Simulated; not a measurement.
# TiAg: tuning lower state search

Input of the first run (lower state search off); the others differ in this setting and in those tied to it:

Contents of input.yaml:

```yaml
crystal:
  lattice:
    - [2.90381219, 0.0, 0.0]
    - [0.0, 2.90381219, 0.0]
    - [0.0, 0.0, 8.13270293]
  atoms:
    - { symbol: Ag, position: [0.512178, -0.002853, 0.629818] }
    - { symbol: Ag, position: [0.013473, 0.495691, 0.369432] }
    - { symbol: Ti, position: [0.501383, 0.021251, 0.116106] }
    - { symbol: Ti, position: [0.003884, 0.508278, 0.884613] }
hamiltonian:
  xc: pbesol
  pseudopotentials: { kind: paw }
kpoints:
  mp_grid: { grid: [7, 7, 3] }
scf:
  occupations: { method: methfessel_paxton, width: 0.05 }
  lower_state_search: "off"
output:
  forces: true
  stress: true
  eigenvalues: true
```

Potentials or basis: built-in PAW.

Launch:

```sh
$ dft run input.yaml --threads 8 --pin off --max-ram 65536MiB --backend cpu --events-out ev --progress --plain --runs-dir out
```

The cell isn't the ideal one: atoms moved at random, drawn with an rms of 0.05 Å.

The cell comes from a database or a generator and needn't be the stable form of this composition.

Hardware: 8 threads of Arm Neoverse N1.

```
lower state search  energy less the last converged row (meV/atom)  SCF cycles  wall time (s)  peak memory (GiB)
               off                                           0.00           7            3.2               0.48
             light                                           0.00           7            3.2               0.48
          standard                                           0.00           7            3.2               0.48
              full                                           0.00           7            3.9               0.51
```

Fastest here: standard (3.2 s), level within noise with off, light; slowest of those that converged: full (3.9 s). These are single runs, one after another on one machine, so differences under about a fifth mean little.
